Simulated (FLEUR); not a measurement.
**Cu2S: single point with RPBE**

Cu2S:

```xyz
3
Lattice="0.0000 2.5775 2.5775 2.5775 0.0000 2.5775 2.5775 2.5775 0.0000" Properties=species:S:1:pos:R:3 pbc="T T T"
Cu    1.2887    1.2887    1.2887
Cu    3.8662    3.8662    3.8662
S     0.0000    0.0000    0.0000
```

The cell comes from a database or a generator and needn't be the stable form of this composition.

The cell isn't the ideal one: volume scaled by 0.8.

| Property | Result |
| --- | --- |
| Program | FLEUR MaX-R8.1 (later development tree) |
| Task | single point |
| Functional | RPBE |
| Potentials or basis | all-electron |
| Basis | FLAPW |
| Kmax | 4.54 1/bohr |
| k mesh | 6 × 6 × 6 |
| Occupations | fermi-dirac, width 0.1 eV |
| Spin | collinear spin, antiferromagnetic start |
| Starting moments | [0.6, -0.6, 0.0] μB |
| inpgen profile | fastHighL |
| Gmax | 14.1 1/bohr |
| Muffin-tin radii | Cu 2.08, S 1.83 bohr |
| lmax | Cu 8, S 8 |
| Local orbitals a species | Cu 5, S 4 |
| Max iterations | 60 |
| Mixing factor | 0.05 |
| Mixer | Anderson |
| Mixer history | 15 |
| Density convergence | 1e-05 me/bohr^3 |

| Item | Value |
| --- | --- |
| Band gap on the k mesh | none (metal or under the smearing width) |
| Net moment | 0.00 μB per cell |
| Valence electrons inside the program's atomic spheres | Cu 17.72; S 3.49 (radii Cu 2.08, S 1.83 bohr) |

Levels at points of the mesh, in eV from the Fermi level:
Spin up:
```tsv
k point	band 18	band 19	band 20	band 21	band 22	band 23	band 24	band 25	band 26	band 27
(0.00, 0.00, 0.00)	-2.69	-2.69	-0.41	-0.10	-0.10	-0.10	2.58	2.58	2.58	9.77
(0.00, 0.00, 0.50)	-4.00	-4.00	-3.82	-0.86	-0.86	0.91	4.08	4.08	6.48	10.44
(0.00, 0.50, 0.50)	-3.34	-3.34	-3.22	-2.73	-2.42	1.52	1.89	9.15	9.86	10.58
```
Spin down:
| k point | band 19 | band 20 | band 21 | band 22 | band 23 | band 24 | band 25 | band 26 |
| --- | --- | --- | --- | --- | --- | --- | --- | --- |
| (0.00, 0.00, 0.00) | -2.69 | -0.41 | -0.10 | -0.10 | -0.10 | 2.58 | 2.58 | 2.58 |
| (0.00, 0.00, 0.50) | -4.00 | -3.82 | -0.86 | -0.86 | 0.91 | 4.08 | 4.08 | 6.48 |
| (0.00, 0.50, 0.50) | -3.34 | -3.22 | -2.73 | -2.42 | 1.52 | 1.89 | 9.15 | 9.86 |

Core levels (eV from the Fermi level):
```tsv
atom	levels
1 Cu	1s1/2 -8848.6, 2s1/2 -1061.2, 2p1/2 -928.8, 2p3/2 -908.3
2 Cu	1s1/2 -8848.6, 2s1/2 -1061.2, 2p1/2 -928.8, 2p3/2 -908.3
3 S	1s1/2 -2401.8, 2s1/2 -207.7, 2p1/2 -152.9, 2p3/2 -151.7
```

Wall time 69 s on 1 thread of Intel(R) Xeon(R) Platinum 8488C (Sapphire Rapids), with other jobs on the host, peak memory 0.08 GiB.
